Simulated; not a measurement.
Equation of state of VO

```cif
data_structure
_symmetry_space_group_name_H-M 'Fm-3m'
_symmetry_Int_Tables_number 225
_cell_length_a 4.0710
_cell_length_b 4.0710
_cell_length_c 4.0710
_cell_angle_alpha 90.000
_cell_angle_beta 90.000
_cell_angle_gamma 90.000
_cell_volume 67.47
loop_
_atom_site_label
_atom_site_type_symbol
_atom_site_symmetry_multiplicity
_atom_site_Wyckoff_symbol
_atom_site_fract_x
_atom_site_fract_y
_atom_site_fract_z
_atom_site_occupancy
V1 V 4 b 0.50000 0.00000 0.00000 1
O1 O 4 a 0.00000 0.00000 0.00000 1
```

The runs use the primitive cell with vectors (0.000, 2.035, 2.035), (2.035, 0.000, 2.035), (2.035, 2.035, 0.000) Å, to which the k mesh refers.

The structure is cubic, space group Fm-3m (No. 225). Conventional cell: a = 4.071 Å, b = 4.071 Å, c = 4.071 Å, α = 90.00°, β = 90.00°, γ = 90.00°. Around V (site symmetry m-3m) lie 6 O at 2.04 Å. Around O (site symmetry m-3m) lie 6 V at 2.04 Å.

The cell comes from COD entry 1537725, which wasn't checked; take it as a given geometry.

Semilocal functionals without U often leave such compounds metallic or with too small a gap, and the real magnetic order may differ.

Methods: DFT, PBE, all-electron LAPW, scalar-relativistic; DFT, PBE, PAW with the program's default frozen-core files, scalar-relativistic.

For LAPW: a Γ-centred 14×14×14 k mesh, Fermi–Dirac smearing of 0.05 eV, basis error target 1 meV/atom, spin-polarised from start moments V1 1.5 μB (the moments died away, and the run ended non-magnetic). PAW takes a cutoff of 420 eV at this cell. The runs share mesh, smearing and spin set-up. Plane-wave (PAW) pressures include the program's estimate of the Pulay term.

The cell above is scaled evenly, with fractional coordinates and shape held.

```json
{"V/V(cell)": "0.9405", "V (Å³/atom)": "7.932", "P, LAPW (GPa)": "47.99", "P, PAW (GPa)": "48.10", "moment, LAPW (μB)": "0.00", "free energy over the lowest listed, PAW (meV/atom)": "160.3"}
{"V/V(cell)": "0.9700", "V (Å³/atom)": "8.181", "P, LAPW (GPa)": "35.15", "P, PAW (GPa)": "35.25", "moment, LAPW (μB)": "0.00", "free energy over the lowest listed, PAW (meV/atom)": "95.8"}
{"V/V(cell)": "1.0000", "V (Å³/atom)": "8.434", "P, LAPW (GPa)": "23.95", "P, PAW (GPa)": "24.05", "moment, LAPW (μB)": "0.00", "free energy over the lowest listed, PAW (meV/atom)": "49.2"}
{"V/V(cell)": "1.0300", "V (Å³/atom)": "8.687", "P, LAPW (GPa)": "14.59", "P, PAW (GPa)": "14.46", "moment, LAPW (μB)": "0.25", "free energy over the lowest listed, PAW (meV/atom)": "19.1"}
{"V/V(cell)": "1.0600", "V (Å³/atom)": "8.940", "P, LAPW (GPa)": "9.68", "P, PAW (GPa)": "9.60", "moment, LAPW (μB)": "1.00", "free energy over the lowest listed, PAW (meV/atom)": "0.0"}
```

The moment jumps between volumes, so a single smooth equation of state doesn't describe these points.

Time and hardware: 10 timed runs behind this (inputs of 2 atoms) took 7 s to 2.1 min of wall time each (median 36 s), on one thread (processor not recorded). The program was a development build.
